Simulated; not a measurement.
Crystal: ScGa3.

```
Ga Sc
1.0
     4.09500    0.00000    0.00000
     0.00000    4.09500    0.00000
     0.00000    0.00000    4.09500
Ga Sc
3 1
Cartesian
  2.0475 2.0475 0.0000
  2.0475 0.0000 2.0475
  0.0000 2.0475 2.0475
  0.0000 0.0000 0.0000
```

Program: an electronic-structure code. Alike in all runs: potentials or basis built-in PAW; cell as given. Hardware: 2 threads of Intel(R) Xeon(R) Platinum 8488C (Sapphire Rapids), on a shared host.

Task: Order these runs on this cell by their wall time, lowest first.
A. task band structure; level r2SCAN; spin SOC, no magnetisation; k mesh 5 × 5 × 5; cutoff (eV) 500; smearing fermi-dirac 0.05 eV; points for each segment of the path 14
B. task single point; level PBE; spin off; k mesh 7 × 7 × 7; cutoff (eV) 420; smearing gaussian 0.018 eV
C. task band structure; level r2SCAN; spin off; k mesh 7 × 7 × 7; cutoff (eV) 500; smearing fermi-dirac 0.05 eV; points for each segment of the path 14

Result: B (1.2 s), C (4.4 s), A (43 s).
